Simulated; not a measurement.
## CaS (Fm-3m): r²SCAN against PBEsol

```xyz
2
Lattice="0.0000 2.8479 2.8479 2.8479 0.0000 2.8479 2.8479 2.8479 0.0000" Properties=species:S:1:pos:R:3 pbc="T T T"
Ca    0.0000    0.0000    0.0000
S     2.8479    2.8479    2.8479
```

This cell (23.10 Å³ an atom) was relaxed by PAW under r²SCAN, and each functional gets its own cell relaxed so. Quantity: elastic moduli (Hill averages, relaxed ions; θ_D from sound speeds over directions). The structure is a database entry and needn't be the stable phase.

Runs: (1) r²SCAN, all-electron LAPW, scalar-relativistic; k mesh 8×8×8, strains of ±0.008, fixed occupations, basis error target 1 meV/atom. (2) PBEsol, all-electron LAPW, scalar-relativistic; k mesh 6×6×6, strains of ±0.003, fixed occupations, basis error target 0.5 meV/atom.

Under r²SCAN: B = 61.4 GPa, G = 43.4 GPa, C11 = 137 GPa, C44 = 36.4 GPa, ν = 0.214, θ_D = 471 K.

Task: Which way does PBEsol move the volume, and by how much?

Result: a = 5.634 Å, 22.36 Å³ an atom: 3.2 % smaller.

Task: What does PBEsol give for these quantities?

Result: 

```json
{"quantity": "B", "r²SCAN": "61.4 GPa", "PBEsol": "61.5 GPa", "change": "under 1 %"}
{"quantity": "G", "r²SCAN": "43.4 GPa", "PBEsol": "42.1 GPa", "change": "-3 %"}
{"quantity": "C11", "r²SCAN": "137 GPa", "PBEsol": "138 GPa", "change": "+1 %"}
{"quantity": "C44", "r²SCAN": "36.4 GPa", "PBEsol": "34.0 GPa", "change": "-6 %"}
{"quantity": "ν", "r²SCAN": "0.214", "PBEsol": "0.222", "change": "+3 %"}
{"quantity": "θ_D", "r²SCAN": "471 K", "PBEsol": "460 K", "change": "-2 %"}
```

Wall time of the runs with 2 atoms in the input: PBEsol elastic-constant run, 20 s on one thread of Intel Xeon Platinum 8375C (Ice Lake); r2SCAN elastic-constant run, 42 s on one thread of Arm Neoverse V2. Launch command of the longer: `dft run input.yaml --threads 1 --pin off --max-ram 2560MiB --backend cpu --events-out ev --progress --plain --runs-dir out`. This isn't a like-for-like benchmark. The hosts were shared with other jobs. The program was a development build.
